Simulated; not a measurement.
SrCd, DFT, PBE, all-electron LAPW, scalar-relativistic, run on 1 thread of Arm Neoverse V1 on a shared host.

The cell is COD entry 2310286, as deposited and not checked against the literature; nothing was relaxed. The listed cell was then made from it by scaling, straining or moving an atom.

Command: `dft run input.yaml --threads 1 --pin off --max-ram 2048MiB --backend cpu --events-out ev --progress --plain --runs-dir out`

```yaml
crystal:
  lattice:
    - [4.0333645311, 0.0, 0.0]
    - [0.0, 4.0333645311, 0.0]
    - [0.0, 0.0, 3.942955]
  atoms:
    - { symbol: Sr, position: [0.5, 0.5, 0.5] }
    - { symbol: Cd, position: [0.0, 0.0, 0.0] }
kpoints:
  mp_grid: { grid: [10, 10, 10] }
scf:
  occupations: { method: fermi_dirac, width: 0.08 }
hamiltonian:
  xc: pbe
  pseudopotentials: { kind: all_electron, lapw: { basis_error: 0.0005 } }
output:
  forces: true
  stress: true
  eigenvalues: true
```

Task: How large is the problem that the program sets up?

Result: 126 irreducible k-points, 255 plane waves at Γ, 28 bands.

Task: About how long does it take, and how much memory does it use?

Result: 35 s of wall time for 10 SCF iterations, with a peak of 0.51 GiB. Times on shared machines scatter by tens of per cent.

Task: And the same cell and mesh by frozen-core PAW, asked for forces, stress, eigenvalues, efg, on the same hardware?

Result: 10 s, peak memory 0.43 GiB.

Task: And the same cell and mesh by crystal-made all-electron datasets, asked for forces, stress, eigenvalues, efg, on the same hardware?

Result: 20 s, peak memory 0.61 GiB.
